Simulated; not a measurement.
Method: DFT PBE, scalar-relativistic, plane waves, PAW. All cells share a 420 eV cutoff and Γ-centred k meshes spaced at most about 0.3 Å⁻¹ (about 0.25 or finer for metals, 2π included). No spin polarisation.

Each guess is relaxed in cell and atoms at zero pressure, on a coarse mesh first where it starts far from rest and then on a converged one. The steps can't lower the symmetry of the start, but it can rise. Energies are static (0 K, no zero-point motion).

This guess for SnCl2 isn't its lowest structure:

```
Sn Cl
1.0
     4.64992    0.00000    0.00000
    -2.32496    4.02695    0.00000
     0.00000    0.00000    9.35457
Sn Cl
2 4
Direct
  0.00000 0.00000 0.16690
  0.00000 0.00000 0.83310
  0.50000 0.00000 0.50000
  0.00000 0.50000 0.50000
  0.50000 0.50000 0.50000
  0.00000 0.00000 0.50000
```

**Question.** Where does the relaxation end?

**Answer.** P6/mmm at 29.2 Å³/atom → P6/mmm at 48.9 Å³/atom. Conventional cell: a = 6.554 Å, c = 7.892 Å. Sn is surrounded by 1 Cl at 2.38 Å, 1 Sn at 3.13 Å and 6 Cl at 4.05 Å; Cl on a site of symmetry mmm is surrounded by 6 Cl at 3.28 Å and 4 Sn at 4.05 Å (long against the sum of covalent radii); Cl on a site of symmetry 6/mmm has 2 Sn at 2.38 Å and 6 Cl at 3.28 Å.

```yaml
crystal:
  lattice:
    - [6.55401, 0.00000, 0.00000]
    - [-3.27701, 5.67594, 0.00000]
    - [0.00000, 0.00000, 7.89188]
  atoms:
    - { symbol: Sn, position: [0.00000, 0.00000, 0.19801] }
    - { symbol: Sn, position: [0.00000, 0.00000, 0.80199] }
    - { symbol: Cl, position: [0.50000, 0.00000, 0.50000] }
    - { symbol: Cl, position: [0.00000, 0.50000, 0.50000] }
    - { symbol: Cl, position: [0.50000, 0.50000, 0.50000] }
    - { symbol: Cl, position: [0.00000, 0.00000, 0.50000] }
```

**Question.** How far does this end lie above the lowest form of SnCl2 relaxed in the same way, and what is that form?

**Answer.** It lies 1.50 eV/atom above the lowest of the 11 forms computed, a structure that the Crystallography Open Database (COD) lists. Space group Pnma (No. 62), orthorhombic, a = 8.137 Å, b = 4.304 Å, c = 10.508 Å. Around Sn lie 3 Cl at 2.62–2.77 Å, 2 Cl at 3.04 Å and 1 Cl at 3.43 Å; around Cl on its first site lie 1 Sn at 2.62 Å and 2 Sn at 3.04 Å; Cl on its second site has 2 Sn at 2.77 Å and 1 Sn at 3.43 Å. That form has 30.7 Å³/atom and a gap of 3.13 eV on its mesh; the guess's end has none. Counting Cl atoms around Sn (those within 1.25 times the shortest such distance or 1.15 times the sum of covalent radii, 1.27 where that leaves under three; a plus sign parts nearer from farther groups), the guess's end has Sn 1 and the lowest form has Sn 3+2.

Weakly bound directions are ill-defined at this level, which has no dispersion term (Pnma, P6/mmm), and this can change margins and order among such cells. Kohn–Sham gaps at this level usually fall short of measured ones. The zero gap of P6/mmm may come from the functional, which often closes small gaps. Some candidate types were left out of the draw beforehand, so a known form may be missing.

The relaxation relieves the crowding between chlorines but doesn't produce a reasonable tin(II) chloride. Symmetry fixes every Cl position, so the in-plane Cl–Cl repulsion can ease only by widening the cell, which leaves most of the chlorine 4.05 Å from tin, too far for real bonding. Only the axial Cl bridges two Sn atoms at a normal bond length, and the Sn–Sn contact is at most weak. This loss of Sn–Cl bonding and of ionic attraction accounts for the 1.50 eV/atom penalty, which is too large for missing dispersion to overturn. The absent gap probably reflects Cl p states left partly empty where charge transfer from tin is incomplete.

In Pnma, each tin has several chlorine neighbours, and the uneven distances fit a stereochemically active lone pair, of Sn s character with Sn p and Cl p admixture. Its volume of 30.7 Å³/atom is clearly above the measured one, probably because attraction across the loose contacts is underestimated. Whether the P6/mmm end is a true minimum or a symmetry-held saddle point remains untested.
